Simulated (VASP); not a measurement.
# HfO2 (Fm-3m) in VASP: further runs

One crystal, HfO2, is run at these levels: PBE; tasks: single point.

Everything below comes from runs of VASP 6.6.1. Logs are shortened: lines on timing, memory, paths and dates and some standing lists are left out, and cuts for length are marked.

**1. Starting point**

It takes space group Fm-3m (No. 225, cubic). The conventional cell has a = 5.115 Å, b = 5.115 Å, c = 5.115 Å, α = 90.00°, β = 90.00°, γ = 90.00°. Hf (site symmetry m-3m) has 8 O at 2.21 Å as nearest neighbours. O (site symmetry -43m) is surrounded by 4 Hf at 2.21 Å.

Measurements of this composition are mostly on another form, of space group No. 14.

**2. Single point, PBE**

Input file INCAR:

```
ADDGRID  = False        
ALGO     = Normal         # electronic algorithm
EDIFF    = 1E-4           # SCF threshold, eV
ENCUT    = 400            # plane-wave cutoff, eV
GGA      = PE             # functional
ISIF     = 2              # what is computed and relaxed
ISMEAR   = 0              # smearing method
LASPH    = True           # aspherical terms in the spheres
LCHARG   = False          # write CHGCAR
LREAL    = Auto         
LWAVE    = False          # write WAVECAR
NELM     = 100            # most SCF steps
PREC     = Normal         # precision mode
SIGMA    = 0.05           # smearing width, eV
```

Input file KPOINTS:

```
k-points
0
Gamma
  5 5 5
```

Input file POSCAR:

```
HfO2
1.0
    0.0000000000      2.5575000000      2.5575000000
    2.5575000000      0.0000000000      2.5575000000
    2.5575000000      2.5575000000      0.0000000000
Hf O
1 2
Direct
    0.0000000000      0.0000000000      0.0000000000
    0.7500000000      0.7500000000      0.7500000000
    0.2500000000      0.2500000000      0.2500000000
```

Potentials or basis: VASP PAW PBE potentials, release 64 (Hf_pv, O).

Started as:

```bash
cat potpaw_PBE.64/Hf_pv/POTCAR potpaw_PBE.64/O/POTCAR > POTCAR
mpirun -np 1 vasp_std > vasp.out
```

OUTCAR:

```text
EDIFF = 1E-4
   ENCUT = 400
   GGA = PE
   ISIF = 2
   ISMEAR = 0
   LASPH = True
   LREAL = Auto
   NELM = 100
   PREC = Normal

 Found     10 irreducible k-points:

 Following reciprocal coordinates:
            Coordinates               Weight
  0.000000  0.000000  0.000000      1.000000
  0.200000  0.000000  0.000000      8.000000
  0.400000  0.000000  0.000000      8.000000
  0.200000  0.200000  0.000000      6.000000
  0.400000  0.200000  0.000000     24.000000
 -0.400000  0.200000  0.000000     24.000000
   k-points           NKPTS =     10   k-points in BZ     NKDIM =     10   number of bands    NBANDS=     15
   number of dos      NEDOS =    301   number of ions     NIONS =      3
   total plane-waves  NPLWV =   5832
   dimension x,y,z NGX =    18 NGY =   18 NGZ =   18
   dimension x,y,z NGXF=    36 NGYF=   36 NGZF=   36
   ions per type =               1   2
   NGX,Y,Z   is equivalent  to a cutoff of   8.27,  8.27,  8.27 a.u.
   NGXF,Y,Z  is equivalent  to a cutoff of  16.55, 16.55, 16.55 a.u.
 SYSTEM =  unknown system
   PREC   = normal    normal or accurate (medium, high low for compatibility)
   ISTART =      0    job   : 0-new  1-cont  2-samecut
   ICHARG =      2    charge: 1-file 2-atom 10-const
   ISPIN  =      1    spin polarized calculation?
   LNONCOLLINEAR =      F non collinear calculations
   LSORBIT =      F    spin-orbit coupling
   LASPH  =      T    aspherical Exc in radial PAW
   ENCUT  =  400.0 eV  29.40 Ry    5.42 a.u.   5.90  5.90  5.90*2*pi/ulx,y,z
   NELM   =    100;   NELMIN=  2; NELMDL= -5     # of ELM steps
   EDIFF  = 0.1E-03   stopping-criterion for ELM
   LREAL  =      T    real-space projection
   EDIFFG = 0.1E-02   stopping-criterion for IOM
   NSW    =      0    number of steps for IOM
   IBRION =     -1    ionic relax: 0-MD 1-quasi-New 2-CG
   NFREE  =      0    steps in history (QN), initial steepest desc. (CG)
   ISIF   =      2    stress and relaxation
   ISYM   =      2    0-nonsym 1-usesym 2-fastsym
   POTIM  = 0.5000    time-step for ionic-motion
   TEBEG  =    0.0;   TEEND  =   0.0 temperature during run
   PSTRESS=    0.0 pullay stress
   NELECT =      22.0000    total number of electrons
   NUPDOWN=      -1.0000    fix difference up-down
   EMIN   =  10.00;   EMAX   =-10.00  energy-range for DOS
   EFERMI =   0.00;   METHOD = LEGACY
   ISMEAR =     0;   SIGMA  =   0.05  broadening in eV -4-tet -1-fermi 0-gaus
   EFERMI_NEDOS =   21; number of points for ismear=-14 and -15
   IALGO  =     38    algorithm
   IMIX   =      4    mixing-type and parameters
     AMIX     =   0.40;   BMIX     =  1.00
     AMIX_MAG =   1.60;   BMIX_MAG =  1.00
  volume/ion in A,a.u.               =      11.15        75.26
  Fermi-wavevector in a.u.,A,eV,Ry     =   1.423607  2.690227 27.574337  2.026657
  Thomas-Fermi vector in A             =   2.544186
   LORBIT       =      0    0 simple, 1 ext, 2 COOP (PROOUT), +10 PAW based schemes
   GGA     = PE    functional components
   LHFCALC =     F    Hartree Fock is set to
   AEXX    =    0.0000 exact exchange contribution
   IVDW    =     0    specifies the selected vdW correction
   LEPSILON=     F    determine dielectric tensor
   LRPA    =     F    only Hartree local field effects (RPA)
 non-spin polarized calculation
 Gauss-broadening in eV      SIGMA  =   0.05
  energy-cutoff  :      400.00
  volume of cell :       33.46
 maximum number of plane-waves:       620
   NGX = 11   NGY = 11   NGZ = 11

 number of electron      21.9999966 magnetization

 Free energy of the ion-electron system (eV)
  ---------------------------------------------------
  ext. energy  EPLUGINS =         0.00000000
  ---------------------------------------------------
  free energy    TOTEN  =       -30.27651042 eV

  energy without entropy =      -30.27651042  energy(sigma->0) =      -30.27651042

 E-fermi :   4.0901     XC(G=0): -11.6990

 val. band max:        3.8523119646   @ k =  -0.4000   0.4000   0.0000
 cond. band min:       7.8703913431   @ k =   0.0000   0.0000   0.0000
 fundamental gap:      4.0180793785
 Fermi energy:         4.0900616458

 k-point     1 :       0.0000    0.0000    0.0000
  band No.  band energies     occupation
      1     -25.7558      2.00000
      2     -25.7558      2.00000
      3     -25.7558      2.00000
      4     -14.5209      2.00000
      5     -11.6254      2.00000
      6      -1.1395      2.00000
      7      -1.1390      2.00000
      8      -1.1390      2.00000
      9       3.4481      2.00000
     10       3.4491      2.00000
     11       3.4491      2.00000
     12       7.8704      0.00000
     13       7.8704      0.00000
     14       9.6675      0.00000
     15      14.1478      0.00000

 k-point     2 :       0.2000    0.0000    0.0000
  band No.  band energies     occupation
      1     -25.8933      2.00000
      2     -25.7712      2.00000
      3     -25.7712      2.00000
      4     -14.0620      2.00000
      5     -11.9759      2.00000
      6      -0.7903      2.00000
      7      -0.7899      2.00000
      8      -0.2163      2.00000
      9       2.4632      2.00000
     10       2.8721      2.00000
     11       2.8729      2.00000
     12       8.4151      0.00000
     13       8.4152      0.00000
     14      10.8419      0.00000
     15      12.9890      0.00000

 k-point     3 :       0.4000    0.0000    0.0000
  band No.  band energies     occupation
      1     -26.1025      2.00000
      2     -25.7959      2.00000
      3     -25.7959      2.00000
      4     -13.4013      2.00000
      5     -12.3286      2.00000
      6      -0.2189      2.00000
      7      -0.2185      2.00000
      8       1.1558      2.00000
      9       1.2383      2.00000
     10       2.2976      2.00000
     11       2.2983      2.00000
     12       8.6141      0.00000
     13       8.6142      0.00000
     14      10.6959      0.00000
     15      13.1820      0.00000

 k-point     4 :       0.2000    0.2000    0.0000
  band No.  band energies     occupation
      1     -25.9036      2.00000
      2     -25.7937      2.00000
      3     -25.7937      2.00000
      4     -13.8865      2.00000
      5     -12.1012      2.00000
      6      -0.7281      2.00000
      7      -0.7277      2.00000
      8       0.3425      2.00000
      9       0.9142      2.00000
     10       3.4501      2.00000
     11       3.4508      2.00000
     12       8.3324      0.00000
     13       8.4553      0.00000
     14      11.4201      0.00000
     15      12.9592      0.00000

 k-point     5 :       0.4000    0.2000    0.0000
  band No.  band energies     occupation
      1     -26.0509      2.00000
      2     -25.8464      2.00000
      3     -25.8206      2.00000
      4     -13.2157      2.00000
      5     -12.4732      2.00000
      6      -0.5793      2.00000
      7      -0.1691      2.00000
      8       0.0542      2.00000
      9       1.9268      2.00000
     10       2.8175      2.00000
     11       2.8685      2.00000
     12       8.5784      0.00000
     13       8.7596      0.00000
     14      11.1385      0.00000
     15      12.3378      0.00000

 k-point     6 :      -0.4000    0.2000    0.0000
  band No.  band energies     occupation
      1     -26.0859      2.00000
      2     -25.9025      2.00000
      3     -25.8148      2.00000
      4     -13.0537      2.00000
      5     -12.4800      2.00000
      6      -0.7488      2.00000
      7       0.1737      2.00000
      8       0.3800      2.00000
      9       1.7597      2.00000
     10       2.4345      2.00000
     11       2.9553      2.00000
     12       8.4360      0.00000
     13       9.0264      0.00000
     14      10.8295      0.00000
     15      11.9658      0.00000

 [... further k-points ...]

------------------------ aborting loop because EDIFF is reached ----------------------------------------

  FORCE on cell =-STRESS in cart. coord.  units (eV):
  Direction    XX          YY          ZZ          XY          YZ          ZX
  --------------------------------------------------------------------------------------
  -------------------------------------------------------------------------------------
  Total       -2.4380654     -2.4380654     -2.4380654      0.0000000     -0.0000000      0.0000000
  in kB     -116.7559481   -116.7559481   -116.7559481      0.0000000     -0.0000000      0.0000000
  external PRESSURE =    -116.7559481 kB  Pullay stress =       0.0000000 kB

 VOLUME and BASIS-vectors are now :
 -----------------------------------------------------------------------------
  energy-cutoff  :      400.00
  volume of cell :       33.46
      direct lattice vectors                 reciprocal lattice vectors
     0.000000000  2.557500000  2.557500000    -0.195503421  0.195503421  0.195503421
     2.557500000  0.000000000  2.557500000     0.195503421 -0.195503421  0.195503421
     2.557500000  2.557500000  0.000000000     0.195503421  0.195503421 -0.195503421

 POSITION                                       TOTAL-FORCE (eV/Angst)
 -----------------------------------------------------------------------------------
      0.00000      0.00000      0.00000        -0.000000     -0.000000     -0.000000
      3.83625      3.83625      3.83625         0.000000      0.000000      0.000000
      1.27875      1.27875      1.27875        -0.000000     -0.000000     -0.000000
 -----------------------------------------------------------------------------------
    total drift:                                0.000000      0.000000      0.000000

  FREE ENERGIE OF THE ION-ELECTRON SYSTEM (eV)
  ---------------------------------------------------
  free  energy   TOTEN  =       -30.2765104230 eV

  energy  without entropy=      -30.2765104230  energy(sigma->0) =      -30.27651042
```

Wall time 9.1 s (1 thread of AMD EPYC 7R43 (Zen 3), shared host); peak memory 0.08 GiB.

The run converged, but some of its settings lie outside the range that counts as converged, so its numbers aren't taken as properties of the crystal.

Results:

| Item | Value |
| --- | --- |
| Free energy | -30.2765 eV |
| Band gap on the k mesh | 4.02 eV, indirect (least direct gap 4.34 eV) |

Caveat: the k mesh is coarse (spacing up to 0.43 Å⁻¹), so the values aren't converged; the cutoff is under 1.25 times the usual one of these potentials, so pressure, stress and relaxed cells hold a basis-set (Pulay) error; spin-orbit coupling is left out, which moves the levels of the heavy elements; an odd mesh through Γ misses points on the zone boundary, where band edges often lie.

**3. Single point, PBE**

INCAR is that of step 2.

KPOINTS is that of step 2.

Input file POSCAR:

```
HfO2
1.0
    0.0000000000      2.5575000000      2.5575000000
    2.5575000000      0.0000000000      2.5575000000
    2.5575000000      2.5575000000      0.0000000000
Hf O
1 2
Direct
    0.0043290000      0.0365390000     -0.0536760000
    0.7378460000      0.7681010000      0.7539370000
    0.2618940000      0.2143190000      0.2323620000
```

Potentials or basis: VASP PAW PBE potentials, release 64 (Hf_pv, O).

Started as:

```bash
cat potpaw_PBE.64/Hf_pv/POTCAR potpaw_PBE.64/O/POTCAR > POTCAR
mpirun -np 1 vasp_std > vasp.out
```

Run time: 30 s. Hardware: 1 thread of AMD EPYC 7R43 (Zen 3), shared host; peak memory 0.09 GiB.

These settings aren't checked as converged: the numbers below hold their error.

What came out:

```
Free energy            : -30.0697 eV
Largest force          : 1.710 eV/Å
Band gap on the k mesh : 3.88 eV, indirect (least direct gap 3.94 eV)
```

Caveat: the k mesh is coarse (spacing up to 0.43 Å⁻¹), so the values aren't converged; the cutoff is under 1.25 times the usual one of these potentials, so pressure, stress and relaxed cells hold a basis-set (Pulay) error; spin-orbit coupling is left out, which moves the levels of the heavy elements; an odd mesh through Γ misses points on the zone boundary, where band edges often lie.

**4. The reference run**

An earlier run on the cell as given: functional PBE; potentials or basis VASP PAW PBE potentials, release 64 (Hf_pv, O); cutoff 520 eV; k mesh 9 × 9 × 9; occupations fermi-dirac, width 0.05 eV; no spin polarisation.

* Pressure: -6.0 GPa
* Band gap on the k mesh: 3.84 eV, indirect (least direct gap 3.95 eV)
